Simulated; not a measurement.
## What spin–orbit coupling does to the bands of LaTe

```xyz
2
Lattice="0.0000 3.2110 3.2110 3.2110 0.0000 3.2110 3.2110 3.2110 0.0000" Properties=species:S:1:pos:R:3 pbc="T T T"
La    0.0000    0.0000    0.0000
Te    3.2110    3.2110    3.2110
```

Atoms are numbered in the order listed.

The conventional cell has a = 6.422 Å, b = 6.422 Å, c = 6.422 Å, α = 90.00°, β = 90.00°, γ = 90.00°. La (atom 1) has 6 Te at 3.21 Å as nearest neighbours. Te (atom 2) has 6 La at 3.21 Å as nearest neighbours.

The cell is COD entry 1537884, as deposited and not checked against the literature; nothing was relaxed.

All numbers are computed: DFT, PBE, all-electron LAPW, scalar-relativistic; DFT, PBE, all-electron LAPW, Dirac equation with spin-orbit coupling.

Sampling and basis: a Γ-centred 10×10×10 k mesh, Fermi–Dirac smearing of 0.08 eV, basis error target 1 meV/atom, no spin polarisation.

Levels between -6 and 0 eV, each run counted from its own valence-band top where it has a gap, else its Fermi level. Scalar levels are listed once for both spins; with the coupling every spinor state is counted. Levels near the edges of the range can cross them.

(1) At Γ (0.000, 0.000, 0.000) the scalar-relativistic levels are -2.33 (×3), -0.02 (×3). What are they with spin–orbit coupling?

(2) At L (0.500, 0.500, 0.500) the scalar-relativistic levels are -5.28, -3.93 (×2). What are they with spin–orbit coupling?

## Answers

(1) -2.92 (×2), -2.06 (×4), -0.06 (×4).

(2) -5.33 (×2), -4.09 (×2), -3.76 (×2).

Of two timed runs behind this (inputs of 2 atoms), the shorter took 23 s of wall time and the longer 72 s, on one thread of Intel Xeon 6975P-C (Granite Rapids), where recorded. Launch command: `dft run input.yaml --threads 1 --pin off --max-ram 2048MiB --backend cpu --events-out ev --progress --plain --runs-dir out`. Some hosts were shared with other jobs. The program was a development build.
